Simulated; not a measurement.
EuCd2Sb2:

```
CELL_PARAMETERS angstrom
4.74392 0.00000 0.00000
-2.37196 4.10836 0.00000
0.00000 0.00000 7.70452
ATOMIC_POSITIONS crystal
Eu 0.00000 0.00000 0.00000
Sb 0.33333 0.66667 0.24559
Sb 0.66667 0.33333 0.75441
Cd 0.33333 0.66667 0.63470
Cd 0.66667 0.33333 0.36530
```

The cell is a database's computed one.

| Item | Value |
| --- | --- |
| Program | unnamed code |
| Task | relaxation of cell and atoms |
| Functional | revPBE |
| Dispersion | D4 |
| Potentials or basis | built-in PAW |
| Cutoff | 420 eV (not typed: the program's choice for these potentials) |
| k mesh | 7 × 7 × 4 |
| Occupations | fermi-dirac, width 0.05 eV |
| Spin | collinear spin, ferromagnetic start |
| Starting moments | [7.0, 0.0, 0.0, 0.0, 0.0] μB |

At the start: volume 30.03 Å³/atom.

Q: How do energy, volume and symmetry change on relaxing?

A: It ends after 5 steps and the volume is 28.92 Å³/atom (-3.7 %); space group P-3m1 (No. 164, to 0.05 Å); moment 6.97 μB per cell.

The path:
| step | energy change (eV) | largest force (eV/Å) | volume (Å³) |
| --- | --- | --- | --- |
| 1 | 0.0000 | 0.1408 | 150.16 |
| 2 | -0.0358 | 0.0650 | 144.25 |
| 3 | -0.0369 | 0.0535 | 144.31 |
| 4 | -0.0374 | 0.0038 | 144.62 |
| 5 | -0.0355 | 0.0037 | 144.62 |

Final structure:
```
CELL_PARAMETERS angstrom
4.72135 0.00000 0.00000
-2.36067 4.08881 0.00000
0.00000 0.00000 7.49160
ATOMIC_POSITIONS crystal
Eu 0.00000 0.00000 0.00000
Sb 0.33333 0.66667 0.23847
Sb 0.66667 0.33333 0.76153
Cd 0.33333 0.66667 0.63443
Cd 0.66667 0.33333 0.36557
```

Caveat: the plane-wave basis is chosen anew once the cell has moved, so the energies of steps on either side of that aren't comparable; a cell with one magnetic atom can't hold antiferromagnetic order, which such compounds often take; without U or exact exchange the f levels are misplaced, which can shift volumes; the PAW data sets come from PBE, with cores solved anew for the run's functional, which leaves a small shift of forces and pressure.

The revPBE+D4 cell relaxation behind this (5 atoms in its input) took 21 s of wall time on 2 threads of AMD EPYC 9R45 (Zen 5), with a peak memory of 0.82 GiB. Launch command: `dft run input.yaml --threads 2 --pin off --max-ram 5632MiB --backend cpu --events-out ev --progress --plain --runs-dir out`. The host was shared with other jobs. The program was a development build.
